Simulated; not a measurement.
# YSb: the effect of functional

The system is YSb.

```
Sb Y
1.0
     0.00000    3.15570    3.15570
     3.15570    0.00000    3.15570
     3.15570    3.15570    0.00000
Sb Y
1 1
Direct
  0.00000 0.00000 0.00000
  0.50000 0.50000 0.50000
```

The cell isn't the ideal one: volume scaled by 1.06.

Alike in all runs:

- Program: an electronic-structure code
- Task: single point
- Potentials or basis: built-in PAW
- k mesh: 8 × 8 × 8
- Occupations: fermi-dirac, width 0.05 eV
- Spin: no spin polarisation

```csv
functional,cutoff,pressure (GPa)
LDA,420 eV (not typed: the program's choice for these potentials),-6.6
PBEsol,420 eV (not typed: the program's choice for these potentials),-5.1
r2SCAN,500 eV (not typed: the program's choice for these potentials),?
```

Task: What does the run with functional r2SCAN give?

Result: Pressure -2.8 GPa.

Caveats: the PAW data sets come from PBE, with cores solved anew for the run's functional, which leaves a small shift of forces and pressure.

Run times: 3 timed runs behind this (inputs of 2 atoms) took 0.69 to 3.2 s of wall time each, on 1 to 2 threads of Intel Xeon 6975P-C (Granite Rapids) or Intel Xeon at 2.3 GHz. The hosts were shared, so the times are rough. The program was a development build.
